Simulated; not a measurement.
# Symmetry broken, then relaxed in Ta$_{2}$Si

These are results of DFT r2SCAN, scalar-relativistic, plane waves, PAW, not measurements. Cutoff 500 eV, Γ-centred 10×10×10 k-points, Gaussian smearing of 0.15 eV. Spin–orbit coupling is left out, which can shift energies with elements as heavy as these. No spin polarisation. Energies are free energies at this smearing, counted from the undisturbed cell; pressure is positive in compression.

Reference structure (relaxed at this level; it needn't be the usual structure):

```
Ta Si
1.0
    -3.08411    3.08411    2.52470
     3.08411   -3.08411    2.52470
     3.08411    3.08411   -2.52470
Ta Si
4 2
Direct
  0.66358 0.83642 0.50000
  0.83642 0.33642 0.17283
  0.33642 0.16358 0.50000
  0.16358 0.66358 0.82717
  0.25000 0.25000 0.00000
  0.75000 0.75000 0.00000
```

The atoms are displaced (Å, in the unstrained cell):

| atom | ux | uy | uz |
| --- | --- | --- | --- |
| Ta1 | 0.015 | -0.017 | -0.010 |
| Ta2 | -0.011 | -0.031 | 0.011 |
| Ta3 | 0.008 | -0.015 | -0.008 |
| Ta4 | -0.019 | 0.019 | -0.012 |
| Si5 | -0.003 | 0.019 | 0.008 |
| Si6 | 0.009 | 0.025 | 0.011 |

The cell is strained by (0.0119, 0.0149, 0.0000, -0.0012, -0.0237, -0.0130) (xx, yy, zz, yz, xz, xy; engineering shear). Cell and atoms are then relaxed.

Does the relaxation return to the undisturbed structure?

Yes (up to a choice of domain or origin): same space group and volume, and an energy 0.0 meV/atom from it. The disturbance itself cost 18.4 meV/atom. The final space group reads I4/mcm (tolerance 0.05 Å) and the volume changes by 0.01 %.

Final structure:

```yaml
crystal:
  lattice:
    - [-3.08402, 3.08400, 2.52519]
    - [3.08398, -3.08398, 2.52511]
    - [3.08396, 3.08392, -2.52517]
  atoms:
    - { symbol: Ta, position: [0.66353, 0.83649, 0.50000] }
    - { symbol: Ta, position: [0.83648, 0.33648, 0.17296] }
    - { symbol: Ta, position: [0.33647, 0.16351, 0.50000] }
    - { symbol: Ta, position: [0.16352, 0.66352, 0.82704] }
    - { symbol: Si, position: [0.25000, 0.25000, 0.00002] }
    - { symbol: Si, position: [0.75000, 0.75000, 0.99998] }
```

The relaxation, step by step (energy from the first step; small jumps at an unchanged geometry come where the plane waves are selected anew for the new cell):

| step | ΔE (meV/atom) | largest force component (eV/Å) | pressure (GPa) |
| --- | --- | --- | --- |
| 1 | 0.0 | 0.561 | -5.48 |
| 2 | 25.6 | 0.920 | 11.66 |
| 3 | -18.3 | 0.073 | -0.06 |
| 4 | -18.4 | 0.056 | -0.05 |
| 5 | -18.5 | 0.001 | -0.01 |
| 6 | -18.4 | 0.001 | -0.02 |

Cost: 3 runs of about 14 core-minutes in all, on AMD EPYC 9R45 (Zen 5) (shared hosts).